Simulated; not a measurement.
SnS2 (Berndtite-2T) under changes of volume

One of the cells (22.432 Å³/atom); the others are scaled copies at fixed shape and fractional positions:

```xyz
3
Lattice="3.6390 0.0000 0.0000 -1.8195 3.1515 0.0000 0.0000 0.0000 5.8680" Properties=species:S:1:pos:R:3 pbc="T T T"
Sn    0.0000    0.0000    0.0000
S     1.8195    1.0505    4.4010
S     0.0000    2.1010    1.4670
```

| Property | Result |
| --- | --- |
| Program | unnamed code |
| Functional | LDA |
| Potentials or basis | all-electron LAPW, scalar-relativistic |
| Cutoff | 219 eV (chosen from the basis error) |
| Basis error allowed | 0.002 eV/atom |
| k mesh | 8 × 8 × 5 |
| Occupations | fermi-dirac, width 0.05 eV |
| Spin | no spin polarisation |

| volume (Å³/atom) | energy over the lowest point (meV/atom) | pressure (GPa) | gap on the mesh (eV) | largest force (eV/Å) |
| --- | --- | --- | --- | --- |
| 21.086 | 17.56 | 5.2 | 1.41 | 0.658 |
| 21.535 | 6.10 | 3.0 | 1.37 | 0.420 |
| 21.983 | 0.47 | 1.1 | 1.33 | 0.202 |
| 22.432 | 0.00 | -0.7 | 1.28 | 0.001 |
| 22.880 | ? | ? | ? | ? |
| 23.329 | 12.34 | -3.6 | 1.20 | 0.353 |
| 23.778 | 24.19 | -4.8 | 1.16 | 0.509 |

Q: What does the run at 22.880 Å³/atom give?

A: Energy over the lowest point 4.12 meV/atom; pressure -2.2 GPa; gap on the mesh 1.24 eV; largest force 0.183 eV/Å.

Worked out: A Birch-Murnaghan fit of order 3 (a polynomial in V^(-2/3)) to the other rows has its minimum at 22.25 Å³/atom with B0 = V·E''(V) = 85 GPa and B' = 4.8 at fixed shape and positions, which overstates the stiffness. It gives 4.12 meV/atom at 22.880 Å³/atom, against the run's 4.12, and -dE/dV = -2.2 GPa, against -2.2. A straight line through the other rows of the gap, of slope -2.1 eV per unit of ln V, gives 1.24 eV, against the run's 1.24.

Energies are extrapolated to zero smearing.

Caveats: spin-orbit coupling is left out, which moves the levels of the heavy elements; an odd mesh through Γ misses points on the zone boundary, where band edges often lie.

Time and hardware: 7 timed runs behind this (LDA single point; inputs of 3 atoms) took 6.5 to 7.5 s of wall time each (median 6.6 s), on 2 threads of Arm Neoverse V1. Launch command: `dft run input.yaml --threads 2 --pin off --max-ram 8192MiB --backend cpu --events-out ev --progress --plain --runs-dir out`. The hosts were shared, so the times are rough. The program was a development build.
